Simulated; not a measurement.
YbSi2:

```
Yb Si
1.0
     3.77100    0.00000    0.00000
    -1.88550    3.26578    0.00000
     0.00000    0.00000    4.09800
Yb Si
1 2
Direct
  0.00000 0.00000 0.00000
  0.66667 0.33333 0.50000
  0.33333 0.66667 0.50000
```

Base run:

* Program: an electronic-structure code
* Functional: r2SCAN
* Potentials or basis: built-in PAW
* Cutoff: 500 eV (not typed: the program's choice for these potentials)
* k mesh: 8 × 8 × 7
* Occupations: fermi-dirac, width 0.05 eV
* Spin: collinear spin, ferromagnetic start
* Starting moments: [1.0, 0.0, 0.0] μB

Its results: band gap on the k mesh none (metal or under the smearing width); pressure 14.1 GPa; net moment 0.00 μB per cell.

The run is repeated on the same cell with these changes: functional from r2SCAN to LDA; cutoff from 500 eV (not typed: the program's choice for these potentials) to 420 eV (not typed: the program's choice for these potentials). What comes out?

Band gap on the k mesh none (metal or under the smearing width); pressure 8.0 GPa; net moment 0.00 μB per cell.

Caveats: spin-orbit coupling is left out, which moves the levels of the heavy elements; without U or exact exchange the f levels are misplaced, which can close gaps and shift moments and volumes; the PAW data sets come from PBE, with cores solved anew for the run's functional, which leaves a small shift of forces and pressure; the starting moments weren't kept; the magnetic or orbital state may not be the lowest (some runs).

Wall-clock times with 3 atoms in the input: LDA band structure, 12 s; r2SCAN band structure, 22 s. They ran on 2 threads of Arm Neoverse V1. Launch command: `dft run input.yaml --threads 2 --pin off --max-ram 5632MiB --backend cpu --events-out ev --progress --plain --runs-dir out`. This isn't a like-for-like benchmark. The hosts were shared, so the times are rough. The program was a development build.
